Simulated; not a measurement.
Crystal: SnS2 (Berndtite-2T).

```
Sn S
1.0
     3.63900    0.00000    0.00000
    -1.81950    3.15147    0.00000
     0.00000    0.00000    5.86800
Sn S
1 2
Direct
  0.00000 0.00000 0.00000
  0.66667 0.33333 0.75000
  0.33333 0.66667 0.25000
```

Base run:

```yaml
Program: an electronic-structure code
Functional: revPBE
Potentials_or_basis: built-in PAW
Cutoff: "420 eV (not typed: the program's choice for these potentials)"
k_mesh: 8 × 8 × 5
Occupations: fermi-dirac, width 0.05 eV
Spin: no spin polarisation
```

Its results: band gap on the k mesh 1.53 eV, indirect (least direct gap 2.01 eV); pressure 5.8 GPa; largest force 0.270 eV/Å.

Question: After a change of settings the same cell gave: band gap on the k mesh 3.03 eV, indirect (least direct gap 3.57 eV); pressure 1.1 GPa; largest force 0.299 eV/Å. Which change was it?
A. functional from revPBE to HSE06; k mesh from 8 × 8 × 5 to 4 × 4 × 3
B. functional from revPBE to PBEsol
C. functional from revPBE to BLYP
D. functional from revPBE to PBE0; k mesh from 8 × 8 × 5 to 4 × 4 × 3

Answer: D.

Caveats: some runs use coarse meshes; spin-orbit coupling is left out, which moves the levels of the heavy elements; this functional lacks dispersion, which binds the layers, so the pressure and a relaxed spacing across them are unreliable; the PAW data sets come from PBE, with cores solved anew for the run's functional, which leaves a small shift of forces and pressure; the thresholds are loose for stress (some runs).

Runs at the PBE level aren't shown here.

Timing: 8 timed runs behind this (inputs of 3 atoms) took 7.8 s to 7.6 min of wall time each (median 2.6 min), on 2 threads of Intel Xeon at 2.5 GHz (Skylake/Cascade Lake). For example: PBEsol band structure, 7.8 s; BLYP band structure, 7.9 s; revPBE band structure, 13 s; HSE06 band structure, 5.1 min; PBE0 band structure, 5.4 min. This isn't a like-for-like benchmark. The hosts were shared with other jobs. The program was a development build.
